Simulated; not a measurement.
# V (Im-3m): further runs

The runs below take V through atomic charges, single point, ladder of functionals, phonons, computed Hubbard U, with PBEsol+U, PBE+D4+U, PBE+U.

Program: an electronic-structure code. These are calculated values, not measurements. Logs are shortened: lines on timing, memory, paths and dates and some standing lists are left out, and cuts for length are marked.

## 1. The structure

The structure is cubic, space group Im-3m (No. 229). Conventional cell: a = 3.029 Å, b = 3.029 Å, c = 3.029 Å, α = 90.00°, β = 90.00°, γ = 90.00°. Around V (site symmetry m-3m) lie 8 V at 2.62 Å.

## 2. Atomic charges, PBEsol+U, collinear spin, ferromagnetic start

Input file input.yaml:

```yaml
crystal:
  lattice:
    - [-1.51435, 1.51435, 1.51435]
    - [1.51435, -1.51435, 1.51435]
    - [1.51435, 1.51435, -1.51435]
  atoms:
    - { symbol: V, position: [0.0, 0.0, 0.0], spin: 2.0 }
hamiltonian:
  xc: pbesol
  pseudopotentials: { kind: paw }
  hubbard:
    sites: [{ species: V, l: d, u_eff: 7.0 }]
    projectors: ortho-atomic
    double_counting: fll
magnetization:
  spin_polarized: true
kpoints:
  mp_grid: { grid: [12, 12, 12] }
scf:
  occupations: { method: gaussian, width: 0.025 }
output:
  forces: true
  stress: true
  eigenvalues: true
  bader: true
  populations: true
```

Potentials or basis: built-in PAW.

Command:

```console
$ dft run input.yaml --threads 1 --pin off --max-ram 2560MiB --backend cpu --events-out ev --progress --plain --runs-dir out
```

Standard output:

```text
Warning: RAYON_NUM_THREADS=1 ignored (pool sized by the plan → 1); use --threads N
Engine: dft, aarch64-unknown-linux-gnu
Pseudopotentials: kind: paw
Pseudopotential: V, paw, valence charge 13, recommended cutoff 420 eV (normal), V.paw
Functional definition: PBEsol
  exchange = pbesol_x
  correlation = pbesol_c
Crystal: 1 atoms, lattice volume = 13.891 Å³
Basis set: ecut = 420 eV, 249 PW (Γ), exchange–correlation on 36×36×36 points (8 copies of the dense FFT grid, shifted against one another)
Bands: 12, of which v1, the nominal top of the filled ones, is band 7 counted from 1 (6 counted from 0)
Symmetry: 48 space group operations
Space group: Im-3m (ITA 229), of the structure as read, at distance tolerance 2.4e-5 Å
Magnetic group: BNS 229.140 (UNI 1642), of the structure as read, at distance tolerance 2.4e-5 Å
k-points: 72 of 1728
Non-local potential: V, projectors of the file, l = 0: 3, l = 1: 2, l = 2: 3, l = 3: 1
PAW form: soft (Blöchl's): semilocal exchange-correlation on the pseudo side does not see the compensation charge
PAW frozen core: V, regenerated for the run's functional, and the local potential with it (the file was generated under x = pbe(κ = 0.804, μ = 0.2195149727645171), c = pbe(β = 0.06672455060314922))
PAW one-centre angular grid: V, 590 points (default); XC on 64 Gauss nodes
Initial density: superposition of atomic densities (chi_scale 0.1, normalization cell)
Starting moments: Σ|m| = 2 μB on 1 of 1 site
Initial wavefunctions: pseudopotential atomic-orbital guess
Functional: x = pbesol(κ = 0.804, μ = 0.12345679012345678), c = pbesol(β = 0.046)
SCF iter   1: F=—  HF=-2877.362699 eV  |F-HF|=—  |Δ(HF+E_count)|=         —  Δρ=5.17e-2 (↑5.17e-2 ↓3.48e-2)  dr2=6.30e-1  dr2_m=9.41e-2  M=2.412 μB ∫|m|=2.412 μB  β_m=1.00  ethr=3.10e-3  ⟨swp⟩=4.1  Hψ=7901  notcnv=0
preconditioner: auto → none  [insulator: Δε(μ)=0.028 eV  Ē_g=9.052 eV  σ=0.025 eV  W_gap=0.57  n_scr=0 (ndim 8)  ℏωp=22.3 eV  f_vac=0.000  D(μ)=0.89/eV (n_scr^D=12)  ε∞_Penn≈7.1]
SCF iter   2: F=—  HF=-2877.694062 eV  |F-HF|=—  |Δ(HF+E_count)|=   3.31e-1  Δρ=4.25e-2 (↑4.25e-2 ↓2.94e-2)  dr2=2.49e-2  dr2_m=1.56e-1  M=2.927 μB ∫|m|=2.927 μB  β_m=1.00  ethr=3.10e-3  ⟨swp⟩=2.5  Hψ=3893  notcnv=0  defer=157
SCF iter   3: F=—  HF=-2877.938600 eV  |F-HF|=—  |Δ(HF+E_count)|=   2.45e-1  Δρ=2.14e-2 (↑2.14e-2 ↓8.30e-3)  dr2=3.71e-2  dr2_m=1.81e-2  M=3.110 μB ∫|m|=3.110 μB  β_m=1.00  ethr=1.92e-4  ⟨swp⟩=2.7  Hψ=2995  notcnv=0  defer=157
SCF iter   4: F=—  HF=-2878.131766 eV  |F-HF|=—  |Δ(HF+E_count)|=   1.93e-1  Δρ=4.88e-3 (↑4.88e-3 ↓4.70e-3)  dr2=2.27e-3  dr2_m=1.29e-3  M=3.183 μB ∫|m|=3.183 μB  β_m=0.30  ethr=1.92e-4  ⟨swp⟩=2.5  Hψ=3433  notcnv=0  defer=151
Mixer restart at iter 4: flushing history
spin-set hold released at iteration 4 (site moments contracting): the magnetisation degrees of freedom join the quasi-Newton model from the next iteration; the mixer history was flushed
SCF iter   5: F=—  HF=-2878.274570 eV  |F-HF|=—  |Δ(HF+E_count)|=   1.43e-1  Δρ=1.72e-2 (↑1.72e-2 ↓8.58e-3)  dr2=1.63e-2  dr2_m=1.82e-2  M=3.325 μB ∫|m|=3.325 μB  β_m=0.30  ethr=1.75e-5  ⟨swp⟩=2.2  Hψ=3075  notcnv=0  defer=148
SCF iter   6: F=—  HF=-2878.365053 eV  |F-HF|=—  |Δ(HF+E_count)|=   9.05e-2  Δρ=2.24e-2 (↑2.24e-2 ↓1.20e-2)  dr2=2.49e-2  dr2_m=3.33e-2  M=3.443 μB ∫|m|=3.443 μB  β_m=0.44  ethr=1.75e-5  ⟨swp⟩=2.5  Hψ=3334  notcnv=0  defer=142
SCF iter   7: F=—  HF=-2878.577287 eV  |F-HF|=—  |Δ(HF+E_count)|=   2.12e-1  Δρ=1.77e-2 (↑1.77e-2 ↓8.79e-3)  dr2=1.46e-2  dr2_m=1.91e-2  M=3.667 μB ∫|m|=3.667 μB  β_m=0.35  ethr=1.75e-5  ⟨swp⟩=2.6  Hψ=3422  notcnv=0  defer=142
SCF iter   8: F=—  HF=-2878.693772 eV  |F-HF|=—  |Δ(HF+E_count)|=   1.16e-1  Δρ=4.81e-3 (↑4.81e-3 ↓2.92e-3)  dr2=1.85e-4  dr2_m=1.74e-3  M=3.828 μB ∫|m|=3.828 μB  β_m=0.71  ethr=1.75e-5  ⟨swp⟩=2.5  Hψ=3889  notcnv=0  defer=141
SCF iter   9: F=—  HF=-2878.714276 eV  |F-HF|=—  |Δ(HF+E_count)|=   2.05e-2  Δρ=2.58e-2 (↑2.58e-2 ↓1.20e-2)  dr2=4.22e-2  dr2_m=4.06e-2  M=3.834 μB ∫|m|=3.834 μB  β_m=0.71  ethr=1.42e-6  ⟨swp⟩=3.7  Hψ=4228  notcnv=0  defer=142
SCF iter  10: F=—  HF=-2878.712477 eV  |F-HF|=—  |Δ(HF+E_count)|=   1.80e-3  Δρ=1.67e-2 (↑1.67e-2 ↓6.66e-3)  dr2=1.57e-2  dr2_m=1.46e-2  M=3.778 μB ∫|m|=3.778 μB  β_m=0.55  ethr=1.42e-6  ⟨swp⟩=3.2  Hψ=4660  notcnv=0  defer=144
SCF iter  11: F=—  HF=-2878.722987 eV  |F-HF|=—  |Δ(HF+E_count)|=   1.05e-2  Δρ=1.03e-2 (↑1.03e-2 ↓4.25e-3)  dr2=4.28e-3  dr2_m=5.10e-3  M=3.720 μB ∫|m|=3.720 μB  β_m=0.55  ethr=1.42e-6  ⟨swp⟩=2.0  Hψ=3197  notcnv=0  defer=144
SCF iter  12: F=—  HF=-2878.721929 eV  |F-HF|=—  |Δ(HF+E_count)|=   1.06e-3  Δρ=1.15e-2 (↑1.15e-2 ↓5.24e-3)  dr2=5.96e-3  dr2_m=7.43e-3  M=3.805 μB ∫|m|=3.805 μB  β_m=0.21  ethr=1.42e-6  ⟨swp⟩=2.0  Hψ=3163  notcnv=0  defer=144
SCF iter  13: F=—  HF=-2878.730223 eV  |F-HF|=—  |Δ(HF+E_count)|=   8.29e-3  Δρ=4.80e-3 (↑4.80e-3 ↓2.03e-3)  dr2=9.24e-4  dr2_m=7.09e-4  M=3.828 μB ∫|m|=3.828 μB  β_m=0.39  ethr=1.42e-6  ⟨swp⟩=2.4  Hψ=3259  notcnv=0  defer=144
SCF iter  14: F=—  HF=-2878.732631 eV  |F-HF|=—  |Δ(HF+E_count)|=   2.41e-3  Δρ=1.41e-2 (↑1.41e-2 ↓6.75e-3)  dr2=1.63e-2  dr2_m=1.14e-2  M=3.834 μB ∫|m|=3.834 μB  β_m=0.52  ethr=1.42e-6  ⟨swp⟩=2.6  Hψ=3539  notcnv=0  defer=144  recentre
SCF iter  15: F=—  HF=-2878.734132 eV  |F-HF|=—  |Δ(HF+E_count)|=   1.50e-3  Δρ=1.49e-2 (↑1.49e-2 ↓6.80e-3)  dr2=1.77e-2  dr2_m=1.26e-2  M=3.834 μB ∫|m|=3.834 μB  β_m=0.85  ethr=1.42e-6  ⟨swp⟩=2.2  Hψ=2428  notcnv=0  defer=144
SCF iter  16: F=—  HF=-2878.746008 eV  |F-HF|=—  |Δ(HF+E_count)|=   1.19e-2  Δρ=3.69e-3 (↑3.69e-3 ↓1.33e-3)  dr2=8.20e-4  dr2_m=6.78e-4  M=3.819 μB ∫|m|=3.819 μB  β_m=0.92  ethr=1.42e-6  ⟨swp⟩=2.6  Hψ=3398  notcnv=0  defer=144
SCF iter  17: F=—  HF=-2878.745950 eV  |F-HF|=—  |Δ(HF+E_count)|=   5.81e-5  Δρ=7.54e-3 (↑7.54e-3 ↓3.61e-3)  dr2=4.22e-3  dr2_m=3.38e-3  M=3.821 μB ∫|m|=3.821 μB  β_m=0.96  ethr=1.42e-6  ⟨swp⟩=2.0  Hψ=3319  notcnv=0  defer=147  recentre
SCF iter  18: F=—  HF=-2878.757565 eV  |F-HF|=—  |Δ(HF+E_count)|=   1.16e-2  Δρ=1.08e-2 (↑1.08e-2 ↓5.48e-3)  dr2=8.57e-3  dr2_m=7.20e-3  M=3.670 μB ∫|m|=3.670 μB  β_m=0.45  ethr=1.42e-6  ⟨swp⟩=2.0  Hψ=3272  notcnv=0  defer=147
[... 61 lines left out ...]
SCF iter  73: F=-2878.820217 eV  HF=-2878.820217 eV  |F-HF|=2.68e-10  |Δ(HF+E_count)|=   4.09e-8  Δρ=1.49e-6 (↑1.49e-6 ↓1.10e-6)  dr2=4.49e-11  dr2_m=2.03e-10  M=2.774 μB ∫|m|=2.776 μB  ethr=7.49e-11  ⟨swp⟩=1.4  Hψ=4870  notcnv=0
SCF 1 converged in 73 iterations: F = -2878.820217 eV  dr2 = 4.49e-11
Initial density: read from a saved state, or passed on in memory by an earlier SCF of this step, an earlier step, the calling program or the single point that the run made first
Starting moments: Σ|m| = 2 μB on 1 of 1 site; this step starts from the density that it was given
Initial wavefunctions: those read from a saved state, or passed on in memory by an earlier step or the calling program
iter 1 solved again at ethr=1.00e-12 eV; its pass at ethr=7.69e-6 eV (dr2=4.49e-11 eV) is discarded
SCF iter   1: F=—  HF=-2878.820217 eV  |F-HF|=—  |Δ(HF+E_count)|=         —  Δρ=1.49e-6 (↑1.49e-6 ↓1.10e-6)  dr2=4.50e-11  dr2_m=2.03e-10  M=2.774 μB ∫|m|=2.776 μB  ethr=1.00e-12  ⟨swp⟩=1.0  Hψ=11899  notcnv=0
preconditioner: auto → none  [metal: Δε(μ)=0.022 eV  Ē_g=10.742 eV  σ=0.025 eV  W_gap=0.47  n_scr=0 (ndim 8)  ℏωp=22.3 eV  f_vac=0.000  D(μ)=0.78/eV (n_scr^D=12)]
SCF iter   2: F=—  HF=-2878.761598 eV  |F-HF|=—  |Δ(HF+E_count)|=   5.86e-2  Δρ=4.65e-2 (↑4.65e-2 ↓1.13e-2)  dr2=3.09e-1  dr2_m=4.30e-2  M=3.873 μB ∫|m|=3.873 μB  ethr=7.69e-6  ⟨swp⟩=1.0  Hψ=12200  notcnv=0
SCF iter   3: F=—  HF=-2878.720812 eV  |F-HF|=—  |Δ(HF+E_count)|=   4.08e-2  Δρ=1.95e-3 (↑1.95e-3 ↓1.40e-3)  dr2=3.33e-4  dr2_m=1.54e-4  M=4.205 μB ∫|m|=4.205 μB  ethr=2.92e-5  ⟨swp⟩=1.0  Hψ=5715  notcnv=0
an SCF towards Hund's moment on open shells that bore less, with the run's symmetry operations kept, reached no lower state that the run goes on to. This is no proof of a minimum
iter 1 solved again at ethr=1.00e-12 eV; its pass at ethr=7.69e-6 eV (dr2=4.49e-11 eV) is discarded
SCF iter   1: F=—  HF=-2878.820217 eV  |F-HF|=—  |Δ(HF+E_count)|=         —  Δρ=1.49e-6 (↑1.49e-6 ↓1.10e-6)  dr2=4.50e-11  dr2_m=2.03e-10  M=2.774 μB ∫|m|=2.776 μB  ethr=1.00e-12  ⟨swp⟩=1.0  Hψ=11899  notcnv=0
SCF iter   2: F=—  HF=-2878.850059 eV  |F-HF|=—  |Δ(HF+E_count)|=   2.98e-2  Δρ=6.30e-2 (↑6.30e-2 ↓1.35e-2)  dr2=5.71e-1  dr2_m=8.45e-2  M=3.835 μB ∫|m|=3.835 μB  ethr=7.69e-6  ⟨swp⟩=1.0  Hψ=12108  notcnv=0
SCF iter   3: F=—  HF=-2878.698464 eV  |F-HF|=—  |Δ(HF+E_count)|=   1.52e-1  Δρ=1.49e-2 (↑1.49e-2 ↓6.03e-3)  dr2=2.40e-2  dr2_m=9.61e-3  M=4.108 μB ∫|m|=4.108 μB  ethr=3.26e-5  ⟨swp⟩=1.0  Hψ=6307  notcnv=0
an SCF towards Hund's moment on open shells that bore less, with the run's symmetry operations kept, reached no lower state that the run goes on to. This is no proof of a minimum
Symmetry: 8 space group operations
k-points: 242 of 1728
iter 1 solved again at ethr=1.00e-12 eV; its pass at ethr=7.69e-6 eV (dr2=4.49e-11 eV) is discarded
SCF iter   1: F=—  HF=-2878.820217 eV  |F-HF|=—  |Δ(HF+E_count)|=         —  Δρ=1.49e-6 (↑1.49e-6 ↓1.10e-6)  dr2=4.50e-11  dr2_m=2.03e-10  M=2.774 μB ∫|m|=2.776 μB  ethr=1.00e-12  ⟨swp⟩=1.0  Hψ=39968  notcnv=0
SCF iter   2: F=—  HF=-2878.818342 eV  |F-HF|=—  |Δ(HF+E_count)|=   1.87e-3  Δρ=7.86e-4 (↑7.86e-4 ↓6.13e-4)  dr2=9.53e-5  dr2_m=1.63e-5  M=2.799 μB ∫|m|=2.800 μB  ethr=7.69e-6  ⟨swp⟩=1.0  Hψ=34209  notcnv=0
SCF iter   3: F=—  HF=-2878.820220 eV  |F-HF|=—  |Δ(HF+E_count)|=   1.88e-3  Δρ=4.16e-5 (↑2.87e-5 ↓4.16e-5)  dr2=1.56e-7  dr2_m=1.19e-7  M=2.774 μB ∫|m|=2.776 μB  ethr=3.13e-6  ⟨swp⟩=1.0  Hψ=14418  notcnv=0
SCF iter   4: F=-2878.820225 eV  HF=-2878.820225 eV  |F-HF|=8.88e-10  |Δ(HF+E_count)|=   5.09e-6  Δρ=4.20e-6 (↑4.20e-6 ↓3.43e-6)  dr2=2.23e-9  dr2_m=1.07e-9  M=2.774 μB ∫|m|=2.776 μB  ethr=7.69e-10  ⟨swp⟩=1.0  Hψ=15439  notcnv=0
SCF 2 converged in 4 iterations: F = -2878.820225 eV  dr2 = 2.23e-9
an SCF along what the orbitals of the run's state read of its open shells (or to have them read: on a GPU, or by another smearing), with 40 of the crystal's symmetry operations given up (242 k-points in place of 72), reached no lower state that the run goes on to. This is no proof of a minimum
SCF converged after 73 iterations
Magnetization: 2.7743 μB (7.8872 up, 5.1128 down)
Absolute magnetization: 2.7743 μB (∫|ρ↑−ρ↓|, with the PAW one-centre terms)
Spin contamination: 0.0718 ħ² per cell (⟨S²⟩ above its minimum at these occupations)
Per-site moments (μB) at R_I (Å): [(2.3996421289304926, 1.081959095432296)]
Free energy (F): -2878.820217 eV
Harris-Foulkes:  -2878.820217 eV  (|F-HF|=2.68e-10)
Internal energy: -2878.819972 eV  (E = F + TS)
E sigma→0 (E₀):  -2878.820094 eV
Entropy (-TS):   -0.000245 eV (-0.245 meV/atom)
Fermi energy:    17.540263 eV
--- Per-component energies (eV) ---
  E_band       = -144.633517
  E_kinetic    = 338.797265
  E_local      = -932.361938  (includes V_loc(G=0)·N_el)
  E_nonlocal   = -37.073433
  E_hartree    = 429.823710
  E_xc         = -129.091998
  E_vxc        = -164.336882  (∫ρ·V_xc dr)
  E_hubbard    = 3.510030  (on-site DFT+U / exact-exchange correction)
  E_vhub       = -6.489335  (the Hubbard potential's part of the band-sum identity)
  E_paw        = -1090.523744  (= ΣΔE_a)
  E_vpaw       = -202.817142  (= ΣTr[D̂ρ^β])
  E_aug_tail   = 0.000260  (compensation charges beyond the density's cutoff)
  E_ewald      = -1462.049804
  E_core_change = 0.149679  (= ΣΔE_core)
  E_smearing   = -0.000245  (= −TS)
  E_closure    = -0.000000  (closes the sum)
  Σ components = -2878.820217   (vs F -2878.820217, Δ=0.00e0)
--- Forces (eV/Å), atoms counted from 1 ---
  atom   1  V     -0.00000000     0.00000000     0.00000000
  max |Σ_I F_I| component: 1.13e-31 eV/Å
--- Stress (GPa, compression-positive) ---
       63.247371      -0.000000       0.000000
        0.000000      63.247371      -0.000000
        0.000000      -0.000000      63.247371
  P = ⅓ Tr σ = 63.2474 GPa (632.474 kbar)
--- Band table (eV; the first three rows and the last of 144) ---
  k-point 0 ↑: bands = ["-47.4935", "-20.9914", "-20.9914", "-20.9914", "8.7351", "12.7550", "12.7550", "12.7550", "20.2500", "20.2500", "35.4581", "35.4581"]
  k-point 1 ↑: bands = ["-47.4812", "-21.0542", "-21.0116", "-20.9917", "9.0054", "12.6382", "12.7411", "12.9574", "20.0987", "20.2549", "35.0084", "35.4161"]
  k-point 2 ↑: bands = ["-47.4481", "-21.2227", "-21.0657", "-20.9926", "9.7077", "12.3309", "12.7709", "13.5354", "19.7585", "20.2806", "33.5678", "34.9013"]
  k-point 71 ↓: bands = ["-44.8330", "-19.2698", "-19.2698", "-19.2698", "15.9932", "15.9932", "25.2268", "25.2268", "25.2268", "26.8416", "26.8416", "26.8416"]
Occupation matrices written to <dir>
--- Löwdin populations: 1 site ---
  site symbol       q [e]    m [muB]
     0      V     12.8327     2.7148
  spilling = 0.012870 (of n_electrons = 13.000000)
--- Bader charges: 1 site ---
  site symbol  charge [e]  shift [e]    m [muB]
     0      V      0.0000     0.0000     2.7743
  estimated error of the sums over rays = 6.2e-7 e
```

Run time: 36 s. Hardware: 1 thread of Arm Neoverse V2, shared host; peak memory 0.51 GiB.

What came out:

```
Free energy            : -2878.8202 eV
Pressure               : 63.2 GPa
Band gap on the k mesh : none (metal or under the smearing width)
Net moment             : 2.77 μB per cell
Absolute moment        : 2.77 μB per cell
Site moments           : V +2.40 μB
```

Levels at points of the mesh, in eV from the Fermi level:
Spin up:
```tsv
k point	band 4	band 5	band 6	band 7	band 8	band 9	band 10	band 11	band 12
(0.00, 0.00, 0.00)	-38.53	-8.81	-4.79	-4.79	-4.79	2.71	2.71	17.92	17.92
(0.00, 0.00, -0.50)	-38.54	-7.13	-6.32	-1.03	-0.67	1.55	3.06	7.65	13.49
(-0.50, -0.50, -0.50)	-39.14	-2.90	-2.90	-1.42	-1.42	-1.42	7.55	7.55	7.55
```
Spin down:
| k point | band 2 | band 3 | band 4 | band 5 | band 6 | band 7 | band 8 | band 9 | band 10 |
| --- | --- | --- | --- | --- | --- | --- | --- | --- | --- |
| (0.00, 0.00, 0.00) | -36.21 | -36.21 | -36.21 | -7.50 | 4.22 | 4.22 | 4.22 | 4.27 | 4.27 |
| (0.00, 0.00, -0.50) | -37.11 | -36.48 | -36.22 | -1.32 | 0.55 | 2.46 | 4.76 | 4.92 | 8.11 |
| (-0.50, -0.50, -0.50) | -36.81 | -36.81 | -36.81 | -1.55 | -1.55 | 7.69 | 7.69 | 7.69 | 9.30 |

Eigenvalues of the final occupation matrices:
```
  site  spin  trace               eigenvalues
site 1     1   3.30  0.24 0.24 0.94 0.94 0.94
site 1     2   0.56  0.05 0.05 0.05 0.21 0.21
```

Caveat: the magnetic or orbital state may not be the lowest; the pressure on the cell as given is tens of GPa; the PAW data sets come from PBE, with cores solved anew for the run's functional, which leaves a small shift of forces and pressure; the U is typed as a test and isn't derived for this compound.

(Continued in part 2 of 3.)
